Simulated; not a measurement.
Crystal: ThTe.

```
Th Te
1.0
     3.83800    0.00000    0.00000
     0.00000    3.83800    0.00000
     0.00000    0.00000    3.83800
Th Te
1 1
Direct
  0.50000 0.50000 0.50000
  0.00000 0.00000 0.00000
```

Base run:

| Item | Value |
| --- | --- |
| Program | unnamed code |
| Functional | BLYP |
| Potentials or basis | built-in PAW |
| Cutoff | 420 eV (not typed: the program's choice for these potentials) |
| k mesh | 7 × 7 × 7 |
| Occupations | fermi-dirac, width 0.05 eV |
| Spin | no spin polarisation |

Its results: band gap on the k mesh none (metal or under the smearing width); pressure 7.1 GPa.

After a change of settings the same cell gave: band gap on the k mesh none (metal or under the smearing width); pressure 1.9 GPa. Which change was it?
A. functional from BLYP to LDA
B. functional from BLYP to RPBE
C. functional from BLYP to PBEsol
D. functional from BLYP to r2SCAN; cutoff from 420 eV (not typed: the program's choice for these potentials) to 500 eV (not typed: the program's choice for these potentials)

D.

Caveats: spin-orbit coupling is left out, which moves the levels of the heavy elements; the PAW data sets come from PBE, with cores solved anew for the run's functional, which leaves a small shift of forces and pressure; the magnetic or orbital state may not be the lowest (some runs).

Runs at the PBE level aren't shown here.

Timing: 6 timed runs behind this (inputs of 2 atoms) took 1.7 to 3.7 s of wall time each (median 2 s), on 2 threads of Arm Neoverse V2. For example: PBEsol band structure, 1.7 s; BLYP band structure, 1.8 s; RPBE band structure, 1.8 s; LDA band structure, 2.2 s; r2SCAN band structure, 3.7 s. The times give a sense of scale, and aren't a controlled comparison. The hosts were shared, and the program was a development build.
